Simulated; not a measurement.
I need a convergence test of the k-point mesh of AlPO4, space group I-4m2. Use the program through its Python package. Level of theory (first run): PBEsol, PAW, cutoff 420 eV, 3×3×3 k-points, fixed occupations. The script varies spacing (1/A): 0.9, 0.7, 0.55, 0.45, 0.35.

```yaml
crystal:
  lattice:
    - [-2.32606, 2.32606, 4.51728]
    - [2.32606, -2.32606, 4.51728]
    - [2.32606, 2.32606, -4.51728]
  atoms:
    - { symbol: Al, position: [0.00000, 0.00000, 0.00000] }
    - { symbol: P, position: [0.25000, 0.75000, 0.50000] }
    - { symbol: O, position: [0.00803, 0.17613, 0.83190] }
    - { symbol: O, position: [0.34423, 0.17613, 0.16810] }
    - { symbol: O, position: [0.82387, 0.65577, 0.83190] }
    - { symbol: O, position: [0.82387, 0.99197, 0.16810] }
```

The script, `kconv.py`:
```python
# -*- coding: utf-8 -*-
import dft as az
import pandas as pd

structure = (
    az.Lattice.of([-2.326062, 2.326062, 4.517277], [2.326062, -2.326062, 4.517277], [2.326062, 2.326062, -4.517277])
    .atom("Al", [0.0, 0.0, 0.0])
    .atom("P", [0.25, 0.75, 0.5])
    .atom("O", [0.00803, 0.176132, 0.831898])
    .atom("O", [0.344234, 0.176132, 0.168102])
    .atom("O", [0.823868, 0.655766, 0.831898])
    .atom("O", [0.823868, 0.99197, 0.168102])
)

calc = (
    structure.calculation()
    .occupations("Fixed")
    .functional("pbesol")
    .basis(420)
)

rows = []
for value in [0.9, 0.7, 0.55, 0.45, 0.35]:
    data = calc.kpoints(spacing=value).run(threads=1).report
    rows.append((value, data["free_energy_ev"] / len(data["lattice"]["sites"]), data["n_iterations"], data["n_kpoints"]))

table = pd.DataFrame(rows, columns=["spacing (1/A)", "F/atom (eV)", "iterations", "k-points"])
print(table.round(5).to_string(index=False))

for row in rows[:-1]:
    shift = 1000 * (row[1] - rows[-1][1])
    print(f"{row[0]}: {shift:+.2f} meV/atom" + ("  (within 1 meV)" if abs(shift) < 1 else ""))
```

`python kconv.py` gives:
```text
RunWarning: iter 1: σ=0 fill of 16 bands saw a band overlap (occupied 3.1148 eV > unoccupied 3.1137 eV) — on an unconverged iterate often a transient of an unconverged empty band; one that stands at the close is told there (band_overlap_at_count); if the run fails to converge, the spectrum is likely genuinely metallic [...]
RunWarning: the bands overlap at the fill by count (16 filled at each k-point of a channel): the highest filled level, 3.080489 eV at k-index 2, stands 0.0585 eV over the lowest empty one, 3.021987 eV at k-index 10, so that a fill of the lowest levels lies lower and no gap is reported. A metal, or a carrier in a [...]
 spacing (1/A)  F/atom (eV)  iterations  k-points
          0.90   -582.96602           7         6
          0.70   -582.96602           7         6
          0.55   -582.94738           7        13
          0.45   -582.95505           7        18
          0.35   -582.95198           7        30
0.9: -14.03 meV/atom
0.7: -14.03 meV/atom
0.55: +4.60 meV/atom
0.45: -3.06 meV/atom
```
(Warnings from the package without file and line, shortened, repeats left out.)

Caveats:
- The input holds a mistake (fixed occupations, though the bands overlap at this level of theory), so what it prints is no property of AlPO4.
- This cell is a computed structure, which may not be the phase found in nature.
- Shifts are counted from the finest mesh, which is itself no proven limit.
- Run time: 6.2 s on 1 thread of AMD EPYC 9R45 96-Core Processor (Zen 5), with other jobs on the host, peak memory 0.47 GiB.
